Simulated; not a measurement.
GdB2:

```
Gd B
1.0
     3.30203    0.00000    0.00000
    -1.65102    2.85964    0.00000
     0.00000    0.00000    3.94602
Gd B
1 2
Direct
  0.00000 0.00000 0.00000
  0.33333 0.66667 0.50000
  0.66667 0.33333 0.50000
```

The cell comes from a database or a generator and needn't be the stable form of this composition.

Alike in all runs: program unnamed; functional PBE; potentials or basis built-in PAW; cutoff 420 eV (not typed: the program's choice for these potentials); k mesh 9 × 9 × 7; occupations fermi-dirac, width 0.05 eV.

Starts and where they ended:

| start | free energy over the lowest (meV/atom) | net moment (μB) | site or absolute moments (μB) | gap |
| --- | --- | --- | --- | --- |
| collinear spin, ferromagnetic start of up to 7 μB | 0.0 | 7.21 | Gd +6.97; B -0.01 | none (metal or under the smearing width) |
| collinear spin, random start of up to 3.68 μB | 0.0 | -7.21 | Gd -6.97; B +0.01 | none (metal or under the smearing width) |
| no spin polarisation | 2428.1 | - | - | none (metal or under the smearing width) |

Allowing spin polarisation gains 2428 meV/atom. A still lower state may exist.

Caveats: without U or exact exchange the f levels are misplaced, which can close gaps and shift moments and volumes; spin-orbit coupling is left out, which moves the levels of the heavy elements (some runs); a cell with one magnetic atom can't hold antiferromagnetic order, which such compounds often take (some runs).

Run times: 3 timed runs behind this (PBE single point; inputs of 3 atoms) needed 1.2 to 3.3 s of wall time each, on 2 threads of Arm Neoverse V2. Launch command: `dft run input.yaml --threads 2 --pin off --max-ram 5632MiB --backend cpu --events-out ev --progress --plain --runs-dir out`. The hosts were shared, and the program was a development build.
